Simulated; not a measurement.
Input of a run:

Contents of input.yaml:

```yaml
crystal:
  lattice:
    - [0.0, 2.23455, 2.23455]
    - [2.23455, 0.0, 2.23455]
    - [2.23455, 2.23455, 0.0]
  atoms:
    - { symbol: Nb, position: [0.0, 0.0, 0.0] }
    - { symbol: C, position: [0.5, 0.5, 0.5] }
kpoints:
  mp_grid: { grid: [10, 10, 10] }
scf:
  occupations: { method: fermi_dirac, width: 0.05 }
hamiltonian:
  xc: revpbe
  pseudopotentials: { kind: all_electron, lapw: { basis_error: 0.001 } }
output:
  forces: true
  stress: true
relax:
  f_tol: 0.01
  max_steps: 60
  cell: {}
```

Potentials or basis: all-electron LAPW, scalar-relativistic.

Launch:

```bash
$ dft run input.yaml --threads 1 --pin off --max-ram 3072MiB --backend cpu --events-out ev --progress --plain --runs-dir out
```

(1) What does it give for the relaxed volume?

(2) Estimate the space group after relaxing (to 0.05 Å).

## Answers

(1) 11.38 Å³/atom.

(2) Fm-3m (No. 225).

Time and hardware: the revPBE cell relaxation behind this (2 atoms in its input) took 22 s on one thread of Arm Neoverse V2, with a peak memory of 0.3 GiB. The host was shared, so the time is rough. The program was a development build.
